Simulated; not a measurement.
An input:

```yaml
crystal:
  lattice:
    - [0.0, 2.5422164298, 2.5422164298]
    - [2.5422164298, 0.0, 2.5422164298]
    - [2.5422164298, 2.5422164298, 0.0]
  atoms:
    - { symbol: Th, position: [0.0, 0.0, 0.0] }
hamiltonian:
  xc: r2scan0
  pseudopotentials:
    kind: paw
    paw:
      Th: "pseudopotentials/Th.paw"
basis:
  ecutwfc: 500
  fft_grid_basis: typed
kpoints:
  mp_grid: { grid: [6, 6, 6], shift: [0, 0, 0] }
magnetization:
  spin_polarized: false
scf:
  occupations: { method: fermi_dirac, width: 0.1 }
```

and its output:

```
Engine: dft, x86_64-unknown-linux-gnu
Pseudopotentials: kind: paw
Pseudopotential: Th, paw, valence charge 12, recommended cutoff 500 eV (meta_gga) 
Functional definition: r2SCAN0
  parameter a = 0.25
  parameter k0 = 0.174
  parameter k1 = 0.065
  parameter a1 = 4.9479
  exchange = (1 - a)*r2scan_x(k0 = k0, k1 = k1, a1 = a1) + a*exact_x
  correlation = r2scan_c
Crystal: 1 atoms, lattice volume = 32.860 Å³
Basis set: ecut = 500 eV, 869 PW (Γ), exchange–correlation on 108×108×108 points (64 copies of the dense FFT grid, shifted against one another)
Bands: 10, of which v1, the nominal top of the filled ones, is band 6 counted from 1 (5 counted from 0)
Symmetry: 48 space group operations
Space group: Fm-3m (ITA 225), of the structure as read, at distance tolerance 3.2e-5 Å
k-points: 16 of 216
Non-local potential: Th, projectors of the file, l = 0: 3, l = 1: 2, l = 2: 2, l = 3: 3
PAW form: soft (Blöchl's): semilocal exchange-correlation on the pseudo side does not see the compensation charge
PAW frozen core: Th, regenerated for the run's functional, and the local potential with it (the file was generated under x = pbe(κ = 0.804, μ = 0.2195149727645171), c = pbe(β = 0.06672455060314922))
PAW one-centre angular grid: Th, 974 points (default); XC on 160 Gauss nodes
Initial density: superposition of atomic densities (neutral atoms: chi_scale 0, normalization atom), corrected by the library's trained network
Initial wavefunctions: pseudopotential atomic-orbital guess
Functional: x = r2scan, c = r2scan; τ floored in thin density (d = 2e-4 eV/Å³), warm-up for x = 0.75 r2scan + 0.25 exact, c = r2scan; τ floored in thin density (d = 2e-4 eV/Å³)
SCF iter   1: F=—  HF=-13244.622640 eV  |F-HF|=—  |Δ(HF+E_count)|=         —  Δρ=7.60e-3  dr2=2.20e-2  dr2_τ=3.24e-3  ethr=1.77e-3  ⟨swp⟩=5.6  Hψ=803  notcnv=0
iter 2 solved again at ethr=1.05e-5 eV; its pass at ethr=1.83e-4 eV (dr2=1.26e-3 eV) is discarded
SCF iter   2: F=—  HF=-13244.667025 eV  |F-HF|=—  |Δ(HF+E_count)|=   4.44e-2  Δρ=3.01e-3  dr2=1.24e-3  dr2_τ=2.28e-4  ethr=1.05e-5  ⟨swp⟩=3.9  Hψ=914  notcnv=0
SCF iter   3: F=—  HF=-13244.669068 eV  |F-HF|=—  |Δ(HF+E_count)|=   2.04e-3  Δρ=1.53e-3  dr2=3.22e-4  dr2_τ=9.30e-6  ethr=1.03e-5  ⟨swp⟩=3.1  Hψ=297  notcnv=0
SCF iter   4: F=—  HF=-13244.669848 eV  |F-HF|=—  |Δ(HF+E_count)|=   7.80e-4  Δρ=2.13e-4  dr2=1.56e-5  dr2_τ=5.94e-7  ethr=2.69e-6  ⟨swp⟩=4.6  Hψ=384  notcnv=0
SCF iter   5: F=—  HF=-13244.669852 eV  |F-HF|=—  |Δ(HF+E_count)|=   3.47e-6  Δρ=1.87e-5  dr2=6.81e-8  dr2_τ=3.40e-8  ethr=1.30e-7  ⟨swp⟩=2.1  Hψ=679  notcnv=0  defer=1
SCF iter   6: F=—  HF=-13244.669852 eV  |F-HF|=—  |Δ(HF+E_count)|=   3.54e-7  Δρ=5.71e-6  dr2=7.87e-9  dr2_τ=8.37e-10  ethr=5.67e-10  ⟨swp⟩=6.6  Hψ=526  notcnv=0
SCF iter   7: F=-13244.669852 eV  HF=-13244.669852 eV  |F-HF|=2.87e-10  |Δ(HF+E_count)|=   3.70e-9  Δρ=1.48e-6  dr2=6.89e-10  dr2_τ=2.01e-11  ethr=6.55e-11  ⟨swp⟩=4.3  Hψ=367  notcnv=0  defer=1
SCF 1 converged in 7 iterations: F = -13244.669852 eV  dr2 = 6.89e-10
Initial density: handed on by an earlier stage of this run
Initial wavefunctions: those handed on with the density
Functional: x = 0.75 r2scan + 0.25 exact, c = r2scan; τ floored in thin density (d = 2e-4 eV/Å³)
Frozen-core exchange: fock
iter 1 solved again at ethr=5.99e-5 eV; its pass at ethr=1.00e-1 eV (dr2=7.19e-3 eV) is discarded
SCF iter   1: F=—  HF=-13241.157188 eV  |F-HF|=—  |Δ(HF+E_count)|=         —  Δρ=6.76e-3  dr2=2.46e-2  dr2_τ=9.96e-4  ethr=5.99e-5  ⟨swp⟩=7.4  Hψ=1014  notcnv=0
eigensolver tolerance schedule calibrated: the retry pair's looser diagonalisation under-reported the residual by θ = 0.68 (0.21/decade); ethr = c·dr2/N_el runs at the constant in force after the calibration composes with the one it found (an armed cap, an earlier calibration), c = 2.2e-2
SCF iter   2: F=—  HF=-13241.161268 eV  |F-HF|=—  |Δ(HF+E_count)|=   4.08e-3  Δρ=3.05e-3  dr2=3.67e-3  dr2_τ=3.81e-4  ethr=4.21e-5  ⟨swp⟩=4.8  Hψ=555  notcnv=0
SCF iter   3: F=—  HF=-13241.160987 eV  |F-HF|=—  |Δ(HF+E_count)|=   2.81e-4  Δρ=9.52e-4  dr2=2.63e-4  dr2_τ=8.57e-5  ethr=6.58e-6  ⟨swp⟩=4.5  Hψ=525  notcnv=0
SCF iter   4: F=-13241.160864 eV  HF=-13241.160869 eV  |F-HF|=4.26e-6  |Δ(HF+E_count)|=   1.19e-4  Δρ=2.23e-4  dr2=1.45e-5  dr2_τ=1.54e-6  ethr=4.60e-7  ⟨swp⟩=4.2  Hψ=494  notcnv=0  defer=1
SCF 2 stopped early in 4 iterations: F = -13241.160864 eV  dr2 = 1.45e-5
hybrid outer 1: dexx = +2.024e-2 eV, tail = 5.60e-5 eV
Frozen-core exchange: fock
SCF iter   1: F=—  HF=-13241.160906 eV  |F-HF|=—  |Δ(HF+E_count)|=         —  Δρ=6.92e-5  dr2=2.39e-6  dr2_τ=1.47e-7  ethr=2.33e-6  ⟨swp⟩=6.9  Hψ=514  notcnv=0
SCF iter   2: F=—  HF=-13241.160910 eV  |F-HF|=—  |Δ(HF+E_count)|=   3.21e-6  Δρ=3.85e-5  dr2=9.23e-7  dr2_τ=6.28e-8  ethr=1.01e-8  ⟨swp⟩=4.9  Hψ=475  notcnv=0  defer=1
SCF iter   3: F=—  HF=-13241.160913 eV  |F-HF|=—  |Δ(HF+E_count)|=   2.92e-6  Δρ=1.34e-5  dr2=4.32e-7  dr2_τ=1.08e-8  ethr=1.67e-9  ⟨swp⟩=5.9  Hψ=521  notcnv=0  defer=2
SCF iter   4: F=—  HF=-13241.160914 eV  |F-HF|=—  |Δ(HF+E_count)|=   1.81e-6  Δρ=1.18e-5  dr2=1.29e-7  dr2_τ=4.37e-9  ethr=8.15e-10  ⟨swp⟩=5.7  Hψ=487  notcnv=0  defer=3
iter 5 solved again at ethr=4.02e-12 eV; its pass at ethr=4.93e-10 eV (dr2=4.83e-10 eV) is discarded
SCF iter   5: F=-13241.160915 eV  HF=-13241.160915 eV  |F-HF|=1.13e-10  |Δ(HF+E_count)|=   4.56e-7  Δρ=2.13e-6  dr2=2.58e-9  dr2_τ=5.22e-10  ethr=4.02e-12  ⟨swp⟩=5.8  Hψ=1204  notcnv=0  defer=1
eigensolver tolerance schedule calibrated: the retry pair's looser diagonalisation under-reported the residual by θ = 0.26 (0.13/decade); ethr = c·dr2/N_el runs at the constant in force after the calibration composes with the one it found (an armed cap, an earlier calibration), c = 6.2e-2
SCF 3 converged in 5 iterations: F = -13241.160915 eV  dr2 = 2.58e-9
hybrid outer 2: dexx = +5.231e-5 eV, tail = 4.90e-8 eV, Δε = 1.99e-2 eV (about 1.14e-3 eV left of the loop's levels)
hybrid SCF converged: 2 outer / 9 inner (+7 warm-up), last move |dexx| = 5.23e-5 eV, tail = 4.90e-8 eV
Stability not checked: this state was not tested for a lower state beside it, because the functional holds exact exchange (a hybrid, or Hartree-Fock), whose exchange loop this test does not read (fock_operator; see scf.lower_state_search)
Free energy (F): -13241.160915 eV
Frozen-core exchange: fock
Harris-Foulkes:  -13241.160915 eV  (|F-HF|=1.13e-10)
Internal energy: -13241.142273 eV  (E = F + TS)
E sigma→0 (E₀):  -13241.151594 eV
Entropy (-TS):   -0.018642 eV (-18.642 meV/atom)
Fermi energy:    15.292583 eV
--- Per-component energies (eV) ---
  E_band       = -29.115830
  E_kinetic    = 223.060596
  E_local      = -317.711199  (includes V_loc(G=0)·N_el)
  E_nonlocal   = 153.475065
  E_hartree    = 77.699696
  E_xc         = -287.301404
  E_vxc        = -150.079845  (∫ρ·V_xc dr)
  E_exx        = -26.928471  (= α·E_x^exact, valence–valence)
  E_paw        = -12128.401172  (= ΣΔE_a)
  E_vpaw       = -46.360199  (= ΣTr[D̂ρ^β])
  E_aug_tail   = -0.000000  (compensation charges beyond the density's cutoff)
  E_vtau       = 6.957120  (kinetic-family band-sum trace: ∫τ·v_τ [+ j·A + Jᵃ·Aᵃ] dr)
  E_ewald      = -934.906232
  E_core_change = -0.129151  (= ΣΔE_core)
  E_smearing   = -0.018642  (= −TS)
  E_closure    = -0.000000  (closes the sum)
  Σ components = -13241.160915   (vs F -13241.160915, Δ=0.00e0)
--- Band table (eV; the first three rows and the last of 16) ---
  k-point 0: bands = ["-28.1474", "-3.3433", "-3.3433", "-3.3433", "9.3370", "16.8850", "17.3567", "17.3567"]
  k-point 1: bands = ["-28.0812", "-4.1208", "-3.4259", "-3.4259", "10.5869", "15.1509", "17.5602", "17.5602"]
  k-point 2: bands = ["-27.9475", "-5.4142", "-3.5900", "-3.5900", "11.6216", "16.7629", "17.2851", "17.2851"]
  k-point 15: bands = ["-27.7894", "-5.4420", "-4.6919", "-4.3319", "12.5630", "13.6700", "17.5038", "17.9268"]
  guard bands above this table: 2 of the run's 10 bands. The solve was not asked for them (output.publish_guard_bands: true or output.eigenvalues: true publishes all)
```

Timing: the run behind this took 4.1 s of wall time on 4 threads (processor not recorded). The program was a development build.
